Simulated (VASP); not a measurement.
# BeH2O2 (P2_12_12_1) in VASP: single point with PBE

Aim: the single point of BeH2O2 with PBE.

Program: VASP 6.6.1. These are calculated values, not measurements. Logs are shortened: lines on timing, memory, paths and dates and some standing lists are left out, and cuts for length are marked.

### Step 1. The undisturbed crystal

The structure is orthorhombic, space group P2_12_12_1 (No. 19). Conventional cell: a = 4.836 Å, b = 4.844 Å, c = 5.793 Å, α = 90.00°, β = 90.00°, γ = 90.00°. Be (site symmetry 1) is surrounded by 4 O at 1.64 to 1.65 Å. Around H (site symmetry 1) lie 1 O at 0.99 Å. Around H (site symmetry 1) lie 1 O at 0.99 Å. O (site symmetry 1) is surrounded by 1 H at 0.99 Å. O (site symmetry 1) is surrounded by 1 H at 0.99 Å.

The cell comes from a database or a generator and needn't be the stable form of this composition.

### Step 2. Single point, PBE (ions relaxed at fixed cell)

File INCAR:

```
PREC = Accurate ; ENCUT = 520
EDIFF = 1E-6 ; ISMEAR = -1
SIGMA = 0.02 ; LREAL = Auto
LASPH = T ; NELM = 80
ALGO = Fast ; ISIF = 2
LWAVE = F ; LCHARG = F
GGA = PE ; NBANDS = 48
```

File KPOINTS:

```
regular mesh
0
Gamma
  4 4 4
```

File POSCAR:

```
BeH2O2
1.0
    4.8363210000      0.0000000000      0.0000000000
    0.0000000000      4.8443510000      0.0000000000
    0.0000000000      0.0000000000      5.7926850000
Be H O
4 8 8
Direct
    0.5794533916      0.1707638694      0.8749328991
    0.0794533916      0.3292361306      0.1250671009
    0.9205466084      0.8292361306      0.3749328991
    0.4205466084      0.6707638694      0.6250671009
    0.5019010932      0.4237713078      0.1944231016
    1.0019010932      0.0762286922      0.8055768984
   -0.0019010932      0.5762286922      0.6944231016
    0.4980989068      0.9237713078      0.3055768984
    0.6736296334      0.7491128027      0.9446757008
    0.1736296334      0.7508871973      0.0553242992
    0.8263703666      0.2508871973      0.4446757008
    0.3263703666      0.2491128027      0.5553242992
    0.4149350811      0.2743896381      0.1066317527
    0.9149350811      0.2256103619      0.8933682473
    0.0850649189      0.7256103619      0.6066317527
    0.5850649189      0.7743896381      0.3933682473
    0.5243321822      0.8357602944      0.8563686673
    0.0243321822      0.6642397056      0.1436313327
    0.9756678178      0.1642397056      0.3563686673
    0.4756678178      0.3357602944      0.6436313327
```

Potentials or basis: VASP PAW PBE potentials, release 64 (Be, H, O).

Run with:

```sh
$ cat potpaw_PBE.64/Be/POTCAR potpaw_PBE.64/H/POTCAR potpaw_PBE.64/O/POTCAR > POTCAR
$ mpirun -np 1 vasp_std > vasp.out
```

OUTCAR:

```text
PREC = Accurate
   ENCUT = 520
   EDIFF = 1E-6
   ISMEAR = -1
   LREAL = Auto
   LASPH = T
   NELM = 80
   ISIF = 2
   GGA = PE

 ion  position               nearest neighbor table
   1  0.579  0.171  0.875-  20 1.64  13 1.64  14 1.65  17 1.65
   2  0.079  0.329  0.125-  19 1.64  14 1.64  13 1.65  18 1.65
   3  0.921  0.829  0.375-  18 1.64  15 1.64  16 1.65  19 1.65
   4  0.421  0.671  0.625-  17 1.64  16 1.64  15 1.65  20 1.65
   5  0.502  0.424  0.194-  13 0.98
   6  0.002  0.076  0.806-  14 0.98
   7  0.998  0.576  0.694-  15 0.98
   8  0.498  0.924  0.306-  16 0.98
   9  0.674  0.749  0.945-  17 0.98
  10  0.174  0.751  0.055-  18 0.98
  11  0.826  0.251  0.445-  19 0.98
  12  0.326  0.249  0.555-  20 0.98
  13  0.415  0.274  0.107-   5 0.98   1 1.64   2 1.65
  14  0.915  0.226  0.893-   6 0.98   2 1.64   1 1.65
  15  0.085  0.726  0.607-   7 0.98   3 1.64   4 1.65
  16  0.585  0.774  0.393-   8 0.98   4 1.64   3 1.65
  17  0.524  0.836  0.856-   9 0.98   4 1.64   1 1.65
  18  0.024  0.664  0.144-  10 0.98   3 1.64   2 1.65
  19  0.976  0.164  0.356-  11 0.98   2 1.64   3 1.65
  20  0.476  0.336  0.644-  12 0.98   1 1.64   4 1.65

  LATTYP: Found a simple orthorhombic cell.
 ALAT       =     4.8363210000
 B/A-ratio  =     1.0016603530
 C/A-ratio  =     1.1977461794

  Lattice vectors:

 A1 = (   4.8363210000,   0.0000000000,   0.0000000000)
 A2 = (   0.0000000000,   4.8443510000,   0.0000000000)
 A3 = (   0.0000000000,   0.0000000000,   5.7926850000)

Analysis of symmetry for initial positions (statically):
=====================================================================
 Subroutine PRICEL returns:
 Original cell was already a primitive cell.

 Routine SETGRP: Setting up the symmetry group for a
 simple orthorhombic supercell.

 Subroutine GETGRP returns: Found  4 space group operations
 (whereof  1 operations were pure point group operations)
 out of a pool of  8 trial point group operations.

The static configuration has the point symmetry C_1 .
 The point group associated with its full space group is D_2 .

Analysis of symmetry for dynamics (positions and initial velocities):
=====================================================================
 Subroutine PRICEL returns:
 Original cell was already a primitive cell.

 Routine SETGRP: Setting up the symmetry group for a
 simple orthorhombic supercell.

 Subroutine GETGRP returns: Found  4 space group operations
 (whereof  1 operations were pure point group operations)
 out of a pool of  8 trial point group operations.

The dynamic configuration has the point symmetry C_1 .
 The point group associated with its full space group is D_2 .

 Subroutine INISYM returns: Found  4 space group operations
 (whereof  1 operations are pure point group operations),
 and found     1 'primitive' translations

----------------------------------------------------------------------------------------

                                     Primitive cell

  volume of cell :     135.7159

  direct lattice vectors                    reciprocal lattice vectors
     4.836321000  0.000000000  0.000000000     0.206768740  0.000000000  0.000000000
     0.000000000  4.844351000  0.000000000     0.000000000  0.206426000  0.000000000
     0.000000000  0.000000000  5.792685000     0.000000000  0.000000000  0.172631517

  length of vectors
     4.836321000  4.844351000  5.792685000     0.206768740  0.206426000  0.172631517

  position of ions in fractional coordinates (direct lattice)
     0.579453392  0.170763869  0.874932899
     0.079453392  0.329236131  0.125067101
     0.920546608  0.829236131  0.374932899
     0.420546608  0.670763869  0.625067101
     0.501901093  0.423771308  0.194423102
     0.001901093  0.076228692  0.805576898
[... 12 lines left out ...]
     0.975667818  0.164239706  0.356368667
     0.475667818  0.335760294  0.643631333

  ion indices of the primitive-cell ions
   primitive index   ion index
                 1           1
                 2           2
                 3           3
                 4           4
                 5           5
                 6           6
[... 12 lines left out ...]
                19          19
                20          20

----------------------------------------------------------------------------------------

 KPOINTS: regular mesh

Automatic generation of k-mesh.
 Grid dimensions read from file:
 generate k-points for:    4    4    4

 Generating k-lattice:

  Cartesian coordinates                     Fractional coordinates (reciprocal lattice)
     0.051692185  0.000000000  0.000000000     0.250000000  0.000000000  0.000000000
     0.000000000  0.051606500  0.000000000     0.000000000  0.250000000  0.000000000
     0.000000000  0.000000000  0.043157879     0.000000000  0.000000000  0.250000000

  Length of vectors
     0.051692185  0.051606500  0.043157879

  Shift w.r.t. Gamma in fractional coordinates (k-lattice)
     0.000000000  0.000000000  0.000000000

 Subroutine IBZKPT returns following result:
 ===========================================

 Found     27 irreducible k-points:

 Following reciprocal coordinates:
            Coordinates               Weight
  0.000000  0.000000  0.000000      1.000000
  0.250000  0.000000  0.000000      2.000000
  0.500000  0.000000  0.000000      1.000000
  0.000000  0.250000  0.000000      2.000000
  0.250000  0.250000  0.000000      4.000000
  0.500000  0.250000  0.000000      2.000000
[... 16 lines left out ...]
  0.250000  0.250000  0.500000      4.000000
  0.500000  0.250000  0.500000      2.000000
 [... further k-points ...]
   k-points           NKPTS =     27   k-points in BZ     NKDIM =     27   number of bands    NBANDS=     48
   number of dos      NEDOS =    301   number of ions     NIONS =     20
   total plane-waves  NPLWV =  62208
   dimension x,y,z NGX =    36 NGY =   36 NGZ =   48
   dimension x,y,z NGXF=    72 NGYF=   72 NGZF=   96
   ions per type =               4   8   8
   NGX,Y,Z   is equivalent  to a cutoff of  12.37, 12.35, 13.78 a.u.
   NGXF,Y,Z  is equivalent  to a cutoff of  24.75, 24.71, 27.55 a.u.
 SYSTEM =  unknown system
   PREC   = accura    normal or accurate (medium, high low for compatibility)
   ISTART =      0    job   : 0-new  1-cont  2-samecut
   ICHARG =      2    charge: 1-file 2-atom 10-const
   ISPIN  =      1    spin polarized calculation?
   LNONCOLLINEAR =      F non collinear calculations
   LSORBIT =      F    spin-orbit coupling
   LASPH  =      T    aspherical Exc in radial PAW
   ENCUT  =  520.0 eV  38.22 Ry    6.18 a.u.   8.99  9.01 10.77*2*pi/ulx,y,z
   NELM   =     80;   NELMIN=  2; NELMDL= -5     # of ELM steps
   EDIFF  = 0.1E-05   stopping-criterion for ELM
   LREAL  =      T    real-space projection
   EDIFFG = 0.1E-04   stopping-criterion for IOM
   NSW    =      0    number of steps for IOM
   IBRION =     -1    ionic relax: 0-MD 1-quasi-New 2-CG
   NFREE  =      0    steps in history (QN), initial steepest desc. (CG)
   ISIF   =      2    stress and relaxation
   ISYM   =      2    0-nonsym 1-usesym 2-fastsym
   POTIM  = 0.5000    time-step for ionic-motion
   TEBEG  =    0.0;   TEEND  =   0.0 temperature during run
   PSTRESS=    0.0 pullay stress
   NELECT =      64.0000    total number of electrons
   NUPDOWN=      -1.0000    fix difference up-down
   EMIN   =  10.00;   EMAX   =-10.00  energy-range for DOS
   EFERMI =   0.00;   METHOD = LEGACY
   ISMEAR =    -1;   SIGMA  =   0.02  broadening in eV -4-tet -1-fermi 0-gaus
   EFERMI_NEDOS =   21; number of points for ismear=-14 and -15
   IALGO  =     68    algorithm
   IMIX   =      4    mixing-type and parameters
     AMIX     =   0.40;   BMIX     =  1.00
     AMIX_MAG =   1.60;   BMIX_MAG =  1.00
  volume/ion in A,a.u.               =       6.79        45.79
  Fermi-wavevector in a.u.,A,eV,Ry     =   1.274260  2.408002 22.092293  1.623738
  Thomas-Fermi vector in A             =   2.407038
   LORBIT       =      0    0 simple, 1 ext, 2 COOP (PROOUT), +10 PAW based schemes
   GGA     = PE    functional components
   LHFCALC =     F    Hartree Fock is set to
   AEXX    =    0.0000 exact exchange contribution
   IVDW    =     0    specifies the selected vdW correction
   LEPSILON=     F    determine dielectric tensor
   LRPA    =     F    only Hartree local field effects (RPA)
 non-spin polarized calculation
 RMM-DIIS sequential band-by-band and
  energy-cutoff  :      520.00
  volume of cell :      135.72
 maximum number of plane-waves:      3675
 NGX is ok and might be reduce to    36
   NGX = 17   NGY = 19   NGZ = 21

 number of electron      63.9999982 magnetization

 Free energy of the ion-electron system (eV)
  ---------------------------------------------------
  ext. energy  EPLUGINS =         0.00000000
  ---------------------------------------------------
  free energy    TOTEN  =      -115.71534854 eV

  energy without entropy =     -115.71534854  energy(sigma->0) =     -115.71534854

 E-fermi :   0.8555     XC(G=0):  -9.8170

 val. band max:        0.4280181102   @ k =   0.0000   0.0000   0.0000
 cond. band min:       5.8858342987   @ k =   0.0000   0.0000   0.0000
 fundamental gap:      5.4578161885
 Fermi energy:         0.8555168173

 k-point     1 :       0.0000    0.0000    0.0000
  band No.  band energies     occupation
      1     -18.4855      2.00000
      2     -17.4044      2.00000
      3     -17.4037      2.00000
      4     -17.2898      2.00000
      5     -17.2854      2.00000
      6     -16.9872      2.00000
[... 36 lines left out ...]
     43      12.6918      0.00000
     44      12.8360      0.00000

 k-point     2 :       0.2500    0.0000    0.0000
  band No.  band energies     occupation
      1     -18.3468      2.00000
      2     -17.5361      2.00000
      3     -17.3749      2.00000
      4     -17.3748      2.00000
      5     -17.2334      2.00000
      6     -17.0013      2.00000
[... 36 lines left out ...]
     43      12.7968      0.00000
     44      12.9708      0.00000

 k-point     3 :       0.5000    0.0000    0.0000
  band No.  band energies     occupation
      1     -17.9794      2.00000
      2     -17.9794      2.00000
      3     -17.3448      2.00000
      4     -17.3448      2.00000
      5     -17.1041      2.00000
      6     -17.1041      2.00000
[... 36 lines left out ...]
     43      13.4738      0.00000
     44      13.4739      0.00000

 k-point     4 :       0.0000    0.2500    0.0000
  band No.  band energies     occupation
      1     -18.3474      2.00000
      2     -17.5396      2.00000
      3     -17.3758      2.00000
      4     -17.3752      2.00000
      5     -17.2295      2.00000
      6     -17.0007      2.00000
[... 882 lines left out ...]
     43      12.9724      0.00000
     44      12.9725      0.00000

 k-point    23 :       0.2500    0.2500    0.5000
  band No.  band energies     occupation
      1     -17.9076      2.00000
      2     -17.9076      2.00000
      3     -17.3687      2.00000
      4     -17.3687      2.00000
      5     -17.1841      2.00000
      6     -17.1841      2.00000
[... 36 lines left out ...]
     43      12.9303      0.00000
     44      12.9306      0.00000

 k-point    24 :       0.5000    0.2500    0.5000
  band No.  band energies     occupation
      1     -17.6706      2.00000
      2     -17.6706      2.00000
      3     -17.5962      2.00000
      4     -17.5962      2.00000
      5     -17.1412      2.00000
      6     -17.1412      2.00000
[... 36 lines left out ...]
     43      12.7746      0.00000
     44      12.7747      0.00000

 [... further k-points ...]

 [bands above 44 left out]

------------------------ aborting loop because EDIFF is reached ----------------------------------------

  FORCE on cell =-STRESS in cart. coord.  units (eV):
  Direction    XX          YY          ZZ          XY          YZ          ZX
  --------------------------------------------------------------------------------------
  -------------------------------------------------------------------------------------
  Total        1.1243814      0.9952535      2.4137927      0.0000000      0.0000000      0.0000000
  in kB       13.2737493     11.7493457     28.4957382      0.0000000      0.0000000      0.0000000
  external PRESSURE =      17.8396111 kB  Pullay stress =       0.0000000 kB

 VOLUME and BASIS-vectors are now :
 -----------------------------------------------------------------------------
  energy-cutoff  :      520.00
  volume of cell :      135.72
      direct lattice vectors                 reciprocal lattice vectors
     4.836321000  0.000000000  0.000000000     0.206768740  0.000000000  0.000000000
     0.000000000  4.844351000  0.000000000     0.000000000  0.206426000  0.000000000
     0.000000000  0.000000000  5.792685000     0.000000000  0.000000000  0.172631517

 POSITION                                       TOTAL-FORCE (eV/Angst)
 -----------------------------------------------------------------------------------
      2.80242      0.82724      5.06821        -0.012566      0.013037      0.001952
      0.38426      1.59494      0.72447        -0.012566     -0.013037     -0.001952
      4.45206      4.01711      2.17187         0.012566     -0.013037      0.001952
      2.03390      3.24942      3.62082         0.012566      0.013037     -0.001952
      2.42735      2.05290      1.12623         0.044716      0.070273      0.061495
      0.00919      0.36928      4.66645         0.044716     -0.070273     -0.061495
[... 12 lines left out ...]
      4.71864      0.79563      2.06433         0.050706     -0.029274     -0.036386
      2.30048      1.62654      3.72835         0.050706      0.029274      0.036386
 -----------------------------------------------------------------------------------
    total drift:                                0.000000      0.000000     -0.000000

  FREE ENERGIE OF THE ION-ELECTRON SYSTEM (eV)
  ---------------------------------------------------
  free  energy   TOTEN  =      -115.7153485416 eV

  energy  without entropy=     -115.7153485415  energy(sigma->0) =     -115.71534854
```

Run time: 7.8 min. Hardware: 1 thread of AMD EPYC, shared host; peak memory 0.25 GiB.

Results:

```yaml
Free_energy: -115.7153 eV
Pressure: 1.8 GPa
Largest_force: 0.105 eV/Å
Band_gap_on_the_k_mesh: 5.46 eV, direct
```

Forces in eV/Å, atoms in the order of the input:
```
Be  -0.013  0.013  0.002
Be  -0.013 -0.013 -0.002
Be   0.013 -0.013  0.002
Be   0.013  0.013 -0.002
H    0.045  0.070  0.061
H    0.045 -0.070 -0.061
H   -0.045 -0.070  0.061
H   -0.045  0.070 -0.061
H    0.072 -0.049  0.060
H    0.072  0.049 -0.060
H   -0.072  0.049  0.060
H   -0.072 -0.049 -0.060
O   -0.026 -0.047 -0.045
O   -0.026  0.047  0.045
O    0.026  0.047 -0.045
O    0.026 -0.047  0.045
O   -0.051  0.029 -0.036
O   -0.051 -0.029  0.036
O    0.051 -0.029 -0.036
O    0.051  0.029  0.036
```
